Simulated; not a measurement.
# TiNi (Pm-3m): notebook

Runs on TiNi. Level: PBEsol. Tasks: single point, equation of state.

Program: an electronic-structure code. These are calculated values, not measurements. Logs are shortened: lines on timing, memory, paths and dates and some standing lists are left out, and cuts for length are marked.

## Step 1: The structure

It takes space group Pm-3m (No. 221, cubic). The conventional cell has a = 2.988 Å, b = 2.988 Å, c = 2.988 Å, α = 90.00°, β = 90.00°, γ = 90.00°. Around Ni (site symmetry m-3m) lie 8 Ti at 2.59 Å. Ti (site symmetry m-3m) is surrounded by 8 Ni at 2.59 Å.

The cell comes from a database or a generator and needn't be the stable form of this composition.

## Step 2: Single point, PBEsol, collinear spin, ferromagnetic start, 12.54 Å³/atom (volume scaled by 0.94)

Input file input.yaml:

```yaml
crystal:
  lattice:
    - [2.9270680729, 0.0, 0.0]
    - [0.0, 2.9270680729, 0.0]
    - [0.0, 0.0, 2.9270680729]
  atoms:
    - { symbol: Ni, position: [0.0, 0.0, 0.0], spin: 1.0 }
    - { symbol: Ti, position: [0.5, 0.5, 0.5], spin: 1.0 }
hamiltonian:
  xc: pbesol
  pseudopotentials: { kind: paw }
magnetization:
  spin_polarized: true
kpoints:
  mp_grid: { grid: [9, 9, 9] }
scf:
  occupations: { method: fermi_dirac, width: 0.05 }
output:
  forces: true
  stress: true
  eigenvalues: true
  write_density: true
  write_potential: true
  elf: true
  volumetric_format: npy
```

Potentials or basis: built-in PAW.

Run with:

```console
$ dft run input.yaml --threads 2 --pin off --max-ram 5632MiB --backend cpu --events-out ev --progress --plain --runs-dir out
```

Standard output:

```text
Warning: RAYON_NUM_THREADS=2 ignored (pool sized by the plan → 2); use --threads N
Engine: dft, x86_64-unknown-linux-gnu
Pseudopotentials: kind: paw
Pseudopotential: Ni, paw, valence charge 18, recommended cutoff 420 eV (normal), Ni.paw
Pseudopotential: Ti, paw, valence charge 12, recommended cutoff 420 eV (normal), Ti.paw
Functional definition: PBEsol
  exchange = pbesol_x
  correlation = pbesol_c
Crystal: 2 atoms, lattice volume = 25.078 Å³
Basis set: ecut = 420 eV, 461 PW (Γ), exchange–correlation on 40×40×40 points (8 copies of the dense FFT grid, shifted against one another)
Bands: 20, of which v1, the nominal top of the filled ones, is band 15 counted from 1 (14 counted from 0)
Symmetry: 48 space group operations
Space group: Pm-3m (ITA 221), of the structure as read, at distance tolerance 2.9e-5 Å
Magnetic group: BNS 221.92 (UNI 1594), of the structure as read, at distance tolerance 2.9e-5 Å
k-points: 35 of 729
Non-local potential: Ni, projectors of the file, l = 0: 3, l = 1: 2, l = 2: 3, l = 3: 1
Non-local potential: Ti, projectors of the file, l = 0: 3, l = 1: 2, l = 2: 3, l = 3: 1
PAW form: soft (Blöchl's): semilocal exchange-correlation on the pseudo side does not see the compensation charge
PAW frozen core: Ni, regenerated for the run's functional, and the local potential with it (the file was generated under x = pbe(κ = 0.804, μ = 0.2195149727645171), c = pbe(β = 0.06672455060314922))
PAW frozen core: Ti, regenerated for the run's functional, and the local potential with it (the file was generated under x = pbe(κ = 0.804, μ = 0.2195149727645171), c = pbe(β = 0.06672455060314922))
PAW one-centre angular grid: Ni, 590 points (default); XC on 64 Gauss nodes
PAW one-centre angular grid: Ti, 590 points (default); XC on 64 Gauss nodes
Initial density: superposition of atomic densities (chi_scale 0.1, normalization cell)
Starting moments: Σ|m| = 2 μB on 2 of 2 sites
Initial wavefunctions: pseudopotential atomic-orbital guess
Functional: x = pbesol(κ = 0.804, μ = 0.12345679012345678), c = pbesol(β = 0.046)
SCF iter   1: F=—  HF=-8279.552080 eV  |F-HF|=—  |Δ(HF+E_count)|=         —  Δρ=1.16e-1 (↑1.16e-1 ↓4.29e-2)  dr2=1.72e0  dr2_m=1.28e0  M=0.457 μB ∫|m|=0.461 μB  β_m=0.30  ethr=3.10e-3  ⟨swp⟩=3.6  Hψ=5258  notcnv=0
Mixer restart at iter 1: flushing history
preconditioner: auto → none  [metal: Δε(μ)=0.087 eV  Ē_g=5.596 eV  σ=0.050 eV  W_gap=0.41  n_scr=6 (ndim 8)  ℏωp=27.7 eV  f_vac=0.000  D(μ)=1.39/eV (n_scr^D=18)  sad-step TF]
SCF iter   2: F=—  HF=-8278.852156 eV  |F-HF|=—  |Δ(HF+E_count)|=   7.00e-1  Δρ=6.46e-2 (↑6.46e-2 ↓6.28e-2)  dr2=9.59e-1  dr2_m=7.71e-1  M=0.411 μB ∫|m|=0.412 μB  β_m=0.53  ethr=3.10e-3  ⟨swp⟩=2.4  Hψ=2636  notcnv=0
SCF iter   3: F=—  HF=-8279.418945 eV  |F-HF|=—  |Δ(HF+E_count)|=   5.67e-1  Δρ=6.28e-2 (↑6.28e-2 ↓2.96e-2)  dr2=1.14e0  dr2_m=2.42e-1  M=0.333 μB ∫|m|=0.335 μB  β_m=0.49  ethr=3.10e-3  ⟨swp⟩=3.7  Hψ=2951  notcnv=0
SCF iter   4: F=—  HF=-8279.478144 eV  |F-HF|=—  |Δ(HF+E_count)|=   5.92e-2  Δρ=1.93e-2 (↑1.56e-2 ↓1.93e-2)  dr2=1.19e-2  dr2_m=6.85e-2  M=0.220 μB ∫|m|=0.220 μB  β_m=0.59  ethr=3.10e-3  ⟨swp⟩=2.0  Hψ=2257  notcnv=0
SCF iter   5: F=—  HF=-8279.582249 eV  |F-HF|=—  |Δ(HF+E_count)|=   1.04e-1  Δρ=6.94e-3 (↑1.72e-3 ↓6.94e-3)  dr2=9.18e-3  dr2_m=2.76e-3  M=0.088 μB ∫|m|=0.088 μB  β_m=0.79  ethr=3.95e-5  ⟨swp⟩=2.2  Hψ=2551  notcnv=0
SCF iter   6: F=—  HF=-8279.578665 eV  |F-HF|=—  |Δ(HF+E_count)|=   3.58e-3  Δρ=2.71e-3 (↑2.71e-3 ↓2.18e-3)  dr2=3.82e-3  dr2_m=4.50e-5  M=0.023 μB ∫|m|=0.024 μB  β_m=0.80  ethr=3.06e-5  ⟨swp⟩=2.0  Hψ=2361  notcnv=0
SCF iter   7: F=—  HF=-8279.579742 eV  |F-HF|=—  |Δ(HF+E_count)|=   1.08e-3  Δρ=1.68e-3 (↑1.68e-3 ↓1.17e-3)  dr2=1.28e-3  dr2_m=4.86e-5  M=0.019 μB ∫|m|=0.019 μB  β_m=0.90  ethr=1.27e-5  ⟨swp⟩=2.1  Hψ=1856  notcnv=0
SCF iter   8: F=—  HF=-8279.579805 eV  |F-HF|=—  |Δ(HF+E_count)|=   6.31e-5  Δρ=3.74e-4 (↑3.74e-4 ↓3.28e-4)  dr2=6.65e-5  dr2_m=1.16e-5  M=0.010 μB ∫|m|=0.010 μB  β_m=0.95  ethr=4.25e-6  ⟨swp⟩=2.0  Hψ=1722  notcnv=0
SCF iter   9: F=—  HF=-8279.579818 eV  |F-HF|=—  |Δ(HF+E_count)|=   1.28e-5  Δρ=1.20e-4 (↑8.82e-5 ↓1.20e-4)  dr2=4.73e-6  dr2_m=1.37e-6  M=0.003 μB ∫|m|=0.003 μB  β_m=0.98  ethr=2.22e-7  ⟨swp⟩=1.9  Hψ=1846  notcnv=0
SCF iter  10: F=—  HF=-8279.579818 eV  |F-HF|=—  |Δ(HF+E_count)|=   3.05e-7  Δρ=2.00e-5 (↑1.94e-5 ↓2.00e-5)  dr2=2.37e-7  dr2_m=2.97e-8  M=0.001 μB ∫|m|=0.001 μB  β_m=0.99  ethr=1.58e-8  ⟨swp⟩=2.0  Hψ=2144  notcnv=0
SCF iter  11: F=—  HF=-8279.579818 eV  |F-HF|=—  |Δ(HF+E_count)|=   2.51e-8  Δρ=6.66e-6 (↑6.66e-6 ↓2.93e-6)  dr2=1.83e-8  dr2_m=1.67e-9  M=0.000 μB ∫|m|=0.000 μB  β_m=0.88  ethr=7.91e-10  ⟨swp⟩=2.0  Hψ=1931  notcnv=0
SCF iter  12: F=—  HF=-8279.579818 eV  |F-HF|=—  |Δ(HF+E_count)|=   1.64e-9  Δρ=3.21e-6 (↑3.21e-6 ↓2.85e-6)  dr2=5.20e-9  dr2_m=3.46e-11  M=0.000 μB ∫|m|=0.000 μB  β_m=0.77  ethr=6.10e-11  ⟨swp⟩=2.0  Hψ=2321  notcnv=0
SCF iter  13: F=-8279.579818 eV  HF=-8279.579818 eV  |F-HF|=3.69e-10  |Δ(HF+E_count)|=   1.14e-9  Δρ=7.67e-7 (↑7.67e-7 ↓6.70e-7)  dr2=3.65e-10  dr2_m=9.83e-13  M=-0.000 μB ∫|m|=0.000 μB  ethr=1.73e-11  ⟨swp⟩=4.9  Hψ=6958  notcnv=0
SCF 1 converged in 13 iterations: F = -8279.579818 eV  dr2 = 3.65e-10
WARN: the starting moments were not kept: the SCF closed with an absolute magnetisation of 7.3e-7 μB, where they sum to 2 μB in size (2 sites). That is at most 0.1 of that sum. Measured as dr2_m measures the in/out step, that magnetisation stands 6.9e-13 eV from none, at or under the dr2_threshold of 1.0e-7 eV: it is no larger than a step whose dr2_m would equal this threshold. The system may hold no moment; this SCF shows only that its start led to no more than that. To try another start: raise the starting moments (crystal.atoms[].spin, magnetization.per_species, magnetization.initial_magnetization, or on a non-collinear deck that types none of these the spinor_matrix: blocks that start its atoms; where the total moment is fixed, keep their sum and leave initial_magnetization as it is; typed ones take the place of any that the run laid by itself, positive ones on a crystal's lanthanoids without a Hubbard term where scf.initial_density.shell_occupations: [] is typed) or, if the notice of its spin-set hold's release reads "site moments contracting" or "site moments show no strong build", lengthen the hold (scf.mixing.spin_hold: { on: { confirm: 4 } }). Each may lead to a state that holds a moment. A second SCF, from the converged charge density, with the starting moments and any scf.initial_density.shell_occupations laid on it anew, would have followed, and was not run: the deck does not ask for one (magnetization.retry_lost_moments is false, the default). To let it run, set magnetization.retry_lost_moments: true and run the deck again, where that key's refused combinations let it; where memory then withholds it, that run's warning says so.
SCF converged after 13 iterations
Magnetization: -0.0000 μB (15.0000 up, 15.0000 down)
Absolute magnetization: 0.0000 μB (∫|ρ↑−ρ↓|, with the PAW one-centre terms)
Spin contamination: 0.0000 ħ² per cell (⟨S²⟩ above its minimum at these occupations)
Per-site moments (μB) at R_I (Å): [(-5.4022343205752e-7, 1.0456525652668265), (1.1876202102829233e-7, 1.0456525652668265)]
Free energy (F): -8279.579818 eV
Harris-Foulkes:  -8279.579818 eV  (|F-HF|=3.69e-10)
Internal energy: -8279.552541 eV  (E = F + TS)
E sigma→0 (E₀):  -8279.566180 eV
Entropy (-TS):   -0.027277 eV (-13.638 meV/atom)
Fermi energy:    17.619940 eV
--- Per-component energies (eV) ---
  E_band       = -412.943156
  E_kinetic    = 559.688555
  E_local      = -4439.077417  (includes V_loc(G=0)·N_el)
  E_nonlocal   = 642.623086
  E_hartree    = 1874.415873
  E_xc         = -183.464127
  E_vxc        = -233.873539  (∫ρ·V_xc dr)
  E_paw        = -2615.755995  (= ΣΔE_a)
  E_vpaw       = -691.134809  (= ΣTr[D̂ρ^β])
  E_aug_tail   = 0.000625  (compensation charges beyond the density's cutoff)
  E_ewald      = -4118.319814
  E_core_change = 0.336673  (= ΣΔE_core)
  E_smearing   = -0.027277  (= −TS)
  E_closure    = -0.000000  (closes the sum)
  Σ components = -8279.579818   (vs F -8279.579818, Δ=0.00e0)
--- Forces (eV/Å), atoms counted from 1 ---
  atom   1  Ni    -0.00000000     0.00000000     0.00000000
  atom   2  Ti     0.00000000    -0.00000000     0.00000000
  max |Σ_I F_I| component: 1.93e-29 eV/Å
--- Stress (GPa, compression-positive) ---
        8.432586      -0.000000       0.000000
       -0.000000       8.432586       0.000000
        0.000000       0.000000       8.432586
  P = ⅓ Tr σ = 8.4326 GPa (84.326 kbar)
--- Band table (eV; the first three rows and the last of 70) ---
  k-point 0 ↑: bands = ["-85.7963", "-46.3284", "-46.3284", "-46.3284", "-39.1663", "-15.3605", "-15.3605", "-15.3605", "9.4431", "13.3193", "13.3193", "15.4328", "15.4328", "15.4328", "18.0853", "18.0853", "20.4536", "20.4536", "20.4536", "26.6531"]
  k-point 1 ↑: bands = ["-85.7962", "-46.3309", "-46.3282", "-46.3282", "-39.1610", "-15.4059", "-15.3573", "-15.3573", "9.6985", "13.4246", "13.4311", "15.4153", "15.4153", "15.4693", "17.9713", "18.1276", "20.1057", "20.1057", "20.4087", "25.5533"]
  k-point 2 ↑: bands = ["-85.7958", "-46.3371", "-46.3277", "-46.3277", "-39.1476", "-15.5196", "-15.3491", "-15.3491", "10.4297", "13.6975", "13.7215", "15.3759", "15.3759", "15.5647", "17.6496", "18.1445", "19.3803", "19.3803", "20.2919", "23.6097"]
  k-point 34 ↓: bands = ["-85.7931", "-46.3432", "-46.3431", "-46.3431", "-39.0503", "-15.6330", "-15.6326", "-15.6326", "14.4337", "14.5484", "14.5484", "15.1612", "15.1785", "15.1785", "16.3909", "16.3909", "20.8457", "20.8457", "24.3424", "24.8179"]
```

Wall time 2 s (2 threads of Intel Xeon Platinum 8488C (Sapphire Rapids), shared host); peak memory 0.41 GiB.

Results:

```
Free energy            : -8279.5798 eV
Pressure               : 8.4 GPa
Band gap on the k mesh : none (metal or under the smearing width)
Net moment             : 0.00 μB per cell
Absolute moment        : 0.00 μB per cell
```

Caveat: the PAW data sets come from PBE, with cores solved anew for the run's functional, which leaves a small shift of forces and pressure; the starting moments weren't kept.

## Step 3: Single point, PBEsol, collinear spin, ferromagnetic start, 12.81 Å³/atom (volume scaled by 0.96)

input.yaml: that of step 2 with these lines changed.

```diff
@@ -2,5 +2,5 @@
   lattice:
-    - [2.9270680729, 0.0, 0.0]
-    - [0.0, 2.9270680729, 0.0]
-    - [0.0, 0.0, 2.9270680729]
+    - [2.9476819075, 0.0, 0.0]
+    - [0.0, 2.9476819075, 0.0]
+    - [0.0, 0.0, 2.9476819075]
   atoms:
```

Potentials or basis: built-in PAW.

Run with:

```console
$ dft run input.yaml --threads 2 --pin off --max-ram 5632MiB --backend cpu --events-out ev --progress --plain --runs-dir out
```

It took 2 s on 2 threads of Intel Xeon Platinum 8488C (Sapphire Rapids), shared host; peak memory 0.41 GiB.

Results (log left out):

- Free energy: -8279.6007 eV
- Pressure: 4.2 GPa
- Band gap on the k mesh: none (metal or under the smearing width)
- Net moment: 0.00 μB per cell
- Absolute moment: 0.00 μB per cell

Caveat: the PAW data sets come from PBE, with cores solved anew for the run's functional, which leaves a small shift of forces and pressure; the starting moments weren't kept.

## Step 4: Single point, PBEsol, collinear spin, ferromagnetic start, 13.07 Å³/atom (volume scaled by 0.98)

input.yaml: that of step 3 with these lines changed.

```diff
@@ -2,5 +2,5 @@
   lattice:
-    - [2.9476819075, 0.0, 0.0]
-    - [0.0, 2.9476819075, 0.0]
-    - [0.0, 0.0, 2.9476819075]
+    - [2.9680113906, 0.0, 0.0]
+    - [0.0, 2.9680113906, 0.0]
+    - [0.0, 0.0, 2.9680113906]
   atoms:
@@ -21,5 +21 @@
   eigenvalues: true
-  write_density: true
-  write_potential: true
-  elf: true
-  volumetric_format: npy
```

Run with:

```console
$ dft run input.yaml --threads 2 --pin off --max-ram 5632MiB --backend cpu --events-out ev --progress --plain --runs-dir out
```

It took 1.9 s on 2 threads of Intel Xeon Platinum 8488C (Sapphire Rapids), shared host; peak memory 0.4 GiB.

Results (log left out):

| Quantity | Value |
| --- | --- |
| Free energy | -8279.6082 eV |
| Pressure | 0.4 GPa |
| Band gap on the k mesh | none (metal or under the smearing width) |
| Net moment | 0.00 μB per cell |
| Absolute moment | 0.00 μB per cell |

Caveat: the PAW data sets come from PBE, with cores solved anew for the run's functional, which leaves a small shift of forces and pressure; the starting moments weren't kept.

## Step 5: Single point, PBEsol, collinear spin, ferromagnetic start, 13.34 Å³/atom

input.yaml: that of step 4 with these lines changed.

```diff
@@ -2,5 +2,5 @@
   lattice:
-    - [2.9680113906, 0.0, 0.0]
-    - [0.0, 2.9680113906, 0.0]
-    - [0.0, 0.0, 2.9680113906]
+    - [2.98806613, 0.0, 0.0]
+    - [0.0, 2.98806613, 0.0]
+    - [0.0, 0.0, 2.98806613]
   atoms:
@@ -21 +21,5 @@
   eigenvalues: true
+  write_density: true
+  write_potential: true
+  elf: true
+  volumetric_format: npy
```

Run with:

```console
$ dft run input.yaml --threads 2 --pin off --max-ram 5632MiB --backend cpu --events-out ev --progress --plain --runs-dir out
```

Wall time 2.1 s (2 threads of Intel Xeon Platinum 8488C (Sapphire Rapids), shared host); peak memory 0.41 GiB.

It converged, with:

```
Free energy            : -8279.6036 eV
Pressure               : -3.1 GPa
Band gap on the k mesh : none (metal or under the smearing width)
Net moment             : 0.00 μB per cell
Absolute moment        : 0.00 μB per cell
```

Caveat: the PAW data sets come from PBE, with cores solved anew for the run's functional, which leaves a small shift of forces and pressure; the starting moments weren't kept.

## Step 6: Single point, PBEsol, collinear spin, ferromagnetic start, 13.61 Å³/atom (volume scaled by 1.02)

input.yaml: that of step 5 with these lines changed.

```diff
@@ -2,5 +2,5 @@
   lattice:
-    - [2.98806613, 0.0, 0.0]
-    - [0.0, 2.98806613, 0.0]
-    - [0.0, 0.0, 2.98806613]
+    - [3.0078552241, 0.0, 0.0]
+    - [0.0, 3.0078552241, 0.0]
+    - [0.0, 0.0, 3.0078552241]
   atoms:
@@ -21,5 +21 @@
   eigenvalues: true
-  write_density: true
-  write_potential: true
-  elf: true
-  volumetric_format: npy
```

Potentials or basis: built-in PAW.

Run with:

```console
$ dft run input.yaml --threads 2 --pin off --max-ram 5632MiB --backend cpu --events-out ev --progress --plain --runs-dir out
```

Run time: 2 s. Hardware: 2 threads of Intel Xeon Platinum 8488C (Sapphire Rapids), shared host; peak memory 0.41 GiB.

It converged, with:

```
Free energy            : -8279.5881 eV
Pressure               : -6.1 GPa
Band gap on the k mesh : none (metal or under the smearing width)
Net moment             : 0.00 μB per cell
Absolute moment        : 0.00 μB per cell
```

Caveat: the PAW data sets come from PBE, with cores solved anew for the run's functional, which leaves a small shift of forces and pressure; the starting moments weren't kept.

## Step 7: Single point, PBEsol, collinear spin, ferromagnetic start, 13.87 Å³/atom (volume scaled by 1.04)

input.yaml: that of step 6 with these lines changed.

```diff
@@ -2,5 +2,5 @@
   lattice:
-    - [3.0078552241, 0.0, 0.0]
-    - [0.0, 3.0078552241, 0.0]
-    - [0.0, 0.0, 3.0078552241]
+    - [3.0273872988, 0.0, 0.0]
+    - [0.0, 3.0273872988, 0.0]
+    - [0.0, 0.0, 3.0273872988]
   atoms:
```

Run with:

```console
$ dft run input.yaml --threads 2 --pin off --max-ram 5632MiB --backend cpu --events-out ev --progress --plain --runs-dir out
```

Wall time 2.1 s (2 threads of Intel Xeon Platinum 8488C (Sapphire Rapids), shared host); peak memory 0.41 GiB.

It converged, with:

| Quantity | Value |
| --- | --- |
| Free energy | -8279.5630 eV |
| Pressure | -8.9 GPa |
| Band gap on the k mesh | none (metal or under the smearing width) |
| Net moment | 0.00 μB per cell |
| Absolute moment | 0.00 μB per cell |

Caveat: the PAW data sets come from PBE, with cores solved anew for the run's functional, which leaves a small shift of forces and pressure; the starting moments weren't kept.

## Step 8: Single point, PBEsol, collinear spin, ferromagnetic start, 14.14 Å³/atom (volume scaled by 1.06)

input.yaml: that of step 7 with these lines changed.

```diff
@@ -2,5 +2,5 @@
   lattice:
-    - [3.0273872988, 0.0, 0.0]
-    - [0.0, 3.0273872988, 0.0]
-    - [0.0, 0.0, 3.0273872988]
+    - [3.0466705404, 0.0, 0.0]
+    - [0.0, 3.0466705404, 0.0]
+    - [0.0, 0.0, 3.0466705404]
   atoms:
@@ -21 +21,5 @@
   eigenvalues: true
+  write_density: true
+  write_potential: true
+  elf: true
+  volumetric_format: npy
```

Run with:

```console
$ dft run input.yaml --threads 2 --pin off --max-ram 5632MiB --backend cpu --events-out ev --progress --plain --runs-dir out
```

It took 2.4 s on 2 threads of Intel Xeon Platinum 8488C (Sapphire Rapids), shared host; peak memory 0.42 GiB.

Results (log left out):

| Property | Result |
| --- | --- |
| Free energy | -8279.5290 eV |
| Pressure | -11.4 GPa |
| Band gap on the k mesh | none (metal or under the smearing width) |
| Net moment | 0.00 μB per cell |
| Absolute moment | 0.00 μB per cell |

Caveat: the PAW data sets come from PBE, with cores solved anew for the run's functional, which leaves a small shift of forces and pressure; the starting moments weren't kept.

## Step 9: Equation of state, PBEsol, collinear spin, ferromagnetic start

Potentials or basis: built-in PAW.

No new run: the results of the series are fitted here.

Results:

| Quantity | Value |
| --- | --- |
| Equilibrium volume | 13.10 Å³/atom |
| Bulk modulus | 176 GPa |
| Pressure derivative of the bulk modulus | 4.2 |

Energy against volume, from the lowest point:
```csv
volume (Å³/atom),energy (meV/atom)
12.539,14.17
12.806,3.73
13.073,0.00
13.340,2.30
13.606,10.01
13.873,22.60
14.140,39.57
```
